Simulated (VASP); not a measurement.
A run of VASP 6.6.1 is set up as follows.

The input INCAR:

```
PREC = Accurate ; ENCUT = 600
EDIFF = 1E-7 ; ISMEAR = 0
SIGMA = 0.03 ; LREAL = F
LASPH = T ; NELM = 80
ALGO = Normal ; ISIF = 3
LWAVE = F ; LCHARG = F
GGA = PS ; IBRION = 2
NSW = 90 ; EDIFFG = -0.005
```

The input KPOINTS:

```
regular mesh
0
Gamma
  10 10 10
```

POSCAR

```
BaO2                                    
1.0
   -1.9016813941      1.9016813941      3.4083155960
    1.9016813941     -1.9016813941      3.4083155960
    1.9016813941      1.9016813941     -3.4083155960
  Ba              O             
     1     2
Direct
     1.0000000000000000    1.0000000000000000    1.0000000000000000
     0.3912970503535197    0.3912970503535197    0.0000000000000000
     0.6087029496464803    0.6087029496464803    0.0000000000000000
```

Potentials or basis: VASP PAW PBE potentials, release 64 (Ba_sv, O).

Run with:

```bash
$ cat potpaw_PBE.64/Ba_sv/POTCAR potpaw_PBE.64/O/POTCAR > POTCAR
$ mpirun -np 1 vasp_std > vasp.out
```

Problem. Estimate the band gap on the k mesh.

Solution. 2.00 eV, direct.

Final structure:
```cif
data_structure
_symmetry_space_group_name_H-M 'P 1'
_symmetry_Int_Tables_number 1
_cell_length_a 4.3415
_cell_length_b 4.3415
_cell_length_c 4.3415
_cell_angle_alpha 128.042
_cell_angle_beta 128.042
_cell_angle_gamma 76.558
_cell_volume 49.30
loop_
_atom_site_label
_atom_site_type_symbol
_atom_site_fract_x
_atom_site_fract_y
_atom_site_fract_z
_atom_site_occupancy
Ba1 Ba 0.00000 0.00000 0.00000 1
O1 O 0.39132 0.39132 0.00000 1
O2 O 0.60868 0.60868 0.00000 1
```

Caveat: spin-orbit coupling is left out, which moves the levels of the heavy elements. As with any semilocal functional, this PBEsol gap is likely too small.

The PBEsol cell relaxation behind this (3 atoms in its input) took 65 s (wall time) on one MPI rank of Intel Xeon 6975P-C (Granite Rapids). The host was shared, so the time is rough.
